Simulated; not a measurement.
Input file:

```yaml
crystal:
  lattice:
    - [4.020424092, 0.0006239535, -0.0011679164]
    - [2.0091288353, 3.4827490941, -0.0024172536]
    - [0.013760488, 0.0234565522, 10.2143009956]
  atoms:
    - { symbol: In, position: [0.3332747909, 0.3340470376, 0.8149513671] }
    - { symbol: In, position: [0.6667252091, 0.6659529624, 0.1850486329] }
    - { symbol: Se, position: [0.0, 0.0, 0.0] }
    - { symbol: Se, position: [0.3333669074, 0.3318881759, 0.3157833221] }
    - { symbol: Se, position: [0.6666330926, 0.6681118241, 0.6842166779] }
basis:
  ecutwfc: 500
kpoints:
  mp_grid: { grid: [10, 10, 4] }
hamiltonian:
  xc: r2scan
scf:
  occupations: { method: gaussian, width: 0.02 }
output:
  forces: true
  stress: true
  eigenvalues: true
relax:
  adjacent_minimum: "off"
  f_tol: 0.01
  max_steps: 30
  cell: { stress_tol: 0.1, fix: [volume] }
```

Command:
```bash
dft run input.yaml --threads 1 --pin off --max-ram 2560MiB --backend cpu --events-out ev --progress --plain --runs-dir out
```

Method: DFT r2SCAN, scalar-relativistic, plane waves, PAW.

From the run's log, abridged (final results; tables in files aren't shown):

```
SCF 6 converged in 5 iterations: F = -27661.280529 eV  dr2 = 1.00e-10
SCF converged after 5 iterations
Free energy (F): -27661.280529 eV
Harris-Foulkes:  -27661.280529 eV  (|F-HF|=8.84e-10)
Internal energy: -27661.280529 eV  (E = F + TS)
E sigma→0 (E₀):  -27661.280529 eV
Fermi energy:    6.315729 eV
--- Per-component energies (eV) ---
  E_band       = -1373.238216
  E_kinetic    = 842.064409
  E_local      = -11679.597052  (includes V_loc(G=0)·N_el)
  E_nonlocal   = -1047.872996
  E_hartree    = 5510.814542
  E_xc         = -694.574731
  E_vxc        = -527.069261  (∫ρ·V_xc dr)
  E_paw        = -14148.794947  (= ΣΔE_a)
  E_vpaw       = -12.194868  (= ΣTr[D̂ρ^β])
  E_aug_tail   = -0.000605  (compensation charges beyond the density's cutoff)
  E_vtau       = 29.802736  (kinetic-family band-sum trace: ∫τ·v_τ [+ j·A + Jᵃ·Aᵃ] dr)
  E_ewald      = -6439.955930
  E_core_change = -3.363219  (= ΣΔE_core)
  E_smearing   =  0.000000  (= −TS)
--- Forces (eV/Å), atoms counted from 1 ---
  atom   1  In     0.00026222     0.00027898     0.00626236
  atom   2  In    -0.00026222    -0.00027898    -0.00626236
  atom   3  Se     0.00000000     0.00000000     0.00000000
  atom   4  Se     0.00005517     0.00009005    -0.00118897
  atom   5  Se    -0.00005517    -0.00009005     0.00118897
--- Stress (GPa, compression-positive) ---
       -0.465596       0.000903      -0.001465
        0.000903      -0.467645      -0.001896
       -0.001465      -0.001896      -0.426030
  P = ⅓ Tr σ = -0.4531 GPa (-4.531 kbar)
--- Band table (eV; the first three rows and the last of 204) ---
  k-point 0: bands = ["-41.3210", "-41.3210", "-41.3112", "-41.3112", "-41.3053", "-41.1582", "-41.1582", "-41.1582", "-41.1581", "-41.1293", "-41.1293", "-41.1293", "-41.1293", "-41.1175", "-41.1174", "-8.4390", "-8.4389", "-8.4265", "-8.4265", "-8.4195", "-8.4191", "-8.3321", "-8.3321", "-8.3224", "-8.3224", "-7.3770", "-6.7735", "-6.2646", "0.9445", "2.8500", "5.5119", "5.5129", "5.7407", "5.7656", "5.7670", "5.8911", "5.8915", "7.6264", "9.3950", "9.8399", "11.6342", "11.6355", "12.4176", "12.9010", "12.9026"]
  k-point 1: bands = ["-41.3210", "-41.3210", "-41.3112", "-41.3112", "-41.3053", "-41.1582", "-41.1582", "-41.1582", "-41.1581", "-41.1293", "-41.1293", "-41.1293", "-41.1293", "-41.1175", "-41.1174", "-8.4390", "-8.4390", "-8.4265", "-8.4265", "-8.4194", "-8.4192", "-8.3321", "-8.3321", "-8.3224", "-8.3224", "-7.3696", "-6.7965", "-6.2470", "0.8926", "3.0047", "5.4550", "5.5088", "5.5097", "5.7788", "5.7796", "5.8810", "5.8818", "7.9422", "9.2909", "9.8260", "11.6236", "11.6246", "12.4216", "12.9266", "12.9285"]
  k-point 2: bands = ["-41.3210", "-41.3210", "-41.3112", "-41.3112", "-41.3053", "-41.1582", "-41.1582", "-41.1582", "-41.1581", "-41.1293", "-41.1293", "-41.1293", "-41.1293", "-41.1175", "-41.1174", "-8.4390", "-8.4390", "-8.4265", "-8.4265", "-8.4194", "-8.4192", "-8.3321", "-8.3321", "-8.3224", "-8.3224", "-7.3620", "-6.8186", "-6.2306", "0.8449", "3.1755", "5.1878", "5.5059", "5.5066", "5.7950", "5.7951", "5.8677", "5.8692", "8.2763", "9.1281", "9.8133", "11.6133", "11.6140", "12.4245", "12.9520", "12.9543"]
  k-point 203: bands = ["-41.3210", "-41.3207", "-41.3113", "-41.3112", "-41.3052", "-41.1581", "-41.1581", "-41.1578", "-41.1578", "-41.1294", "-41.1294", "-41.1294", "-41.1293", "-41.1173", "-41.1173", "-8.8274", "-8.7263", "-8.4221", "-8.4009", "-8.3860", "-8.3640", "-8.3247", "-8.3056", "-8.2771", "-8.2735", "-6.2584", "-5.6311", "-5.3596", "0.2578", "1.1616", "2.0158", "3.9334", "3.9689", "4.1348", "4.7056", "5.7635", "5.8159", "6.8723", "9.0543", "10.3189", "12.1596", "12.3908", "12.4618", "12.5866", "14.3857"]
--- Relaxed structure (5 steps of the walk, 3 accepted, 1 SCFs on fresh bases) ---
  F+E_penalty+E_count = -27661.28052926 eV   max|allowed force component| = 6.262e-3 eV/Å   (the final SCF, on the basis selected at the relaxed cell)
  cell:  # Å, volume = 143.0094 Å³
    - [3.98355083, 0.00078063, -0.00147390]
    - [1.99084288, 3.45055147, -0.00299323]
    - [0.01291350, 0.02209937, 10.40528419]
  atoms:
    - { symbol: In, position: [0.33330930, 0.33400841, 0.81997591] }
    - { symbol: In, position: [0.66669069, 0.66599158, 0.18002408] }
    - { symbol: Se, position: [0.0, 0.0, 0.0] }
    - { symbol: Se, position: [0.33334337, 0.33206922, 0.30713744] }
    - { symbol: Se, position: [0.66665662, 0.66793077, 0.69286255] }
```

The relaxation met its thresholds.

It took 4.2 min on 1 thread of AMD EPYC 9R45 96-Core Processor (Zen 5) (shared host), peak memory 1.5 GiB.

The cell holds layers, and r2SCAN describes their binding at middle range but leaves out its long-range dispersion part.